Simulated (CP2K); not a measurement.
FePt (Tetraferroplatinum):

```
Pt Fe
1.0
     2.72350    0.00000    0.00000
     0.00000    2.72350    0.00000
     0.00000    0.00000    3.72000
Pt Fe
1 1
Direct
  0.50000 0.50000 0.50000
  0.00000 0.00000 0.00000
```

Base run:

- Program: CP2K 2026.2
- Functional: MS2
- Potentials or basis: GTH_POTENTIALS Pt GTH-PBE-q18; POTENTIAL_UZH Fe GTH-PBE-q16; TZVP-MOLOPT-SR-GTH, TZVP-MOLOPT-PBE-GTH basis
- Density cutoff: 9524 eV
- k mesh: 10 × 10 × 7
- Occupations: fermi-dirac, width 0.05 eV
- Spin: collinear spin, ferromagnetic start
- Starting moments: [0.0, 3.0] μB

Its results: pressure -0.6 GPa; site moments Pt +0.18; Fe +3.40 μB.

Question: After a change of settings the same cell gave: pressure 21.4 GPa; site moments Pt +0.26; Fe +2.98 μB. Which change was it?
A. functional from MS2 to PBE
B. functional from MS2 to PBEsol
C. functional from MS2 to vdW-DF2
D. functional from MS2 to rev-vdW-DF2

Answer: C.

Caveats: the potentials were made for another functional, which shifts forces and pressure; the basis of atomic orbitals isn't converged, which shifts pressures, moduli and gaps.

Cost: 7 timed runs behind this (inputs of 2 atoms) took 2.3 to 12 min of wall time each (median 2.6 min), on one thread of Arm Neoverse V2. For example: PBE single point, 2.3 min; MS2 single point, 12 min. The times give a sense of scale, and aren't a controlled comparison. The hosts were shared with other jobs.
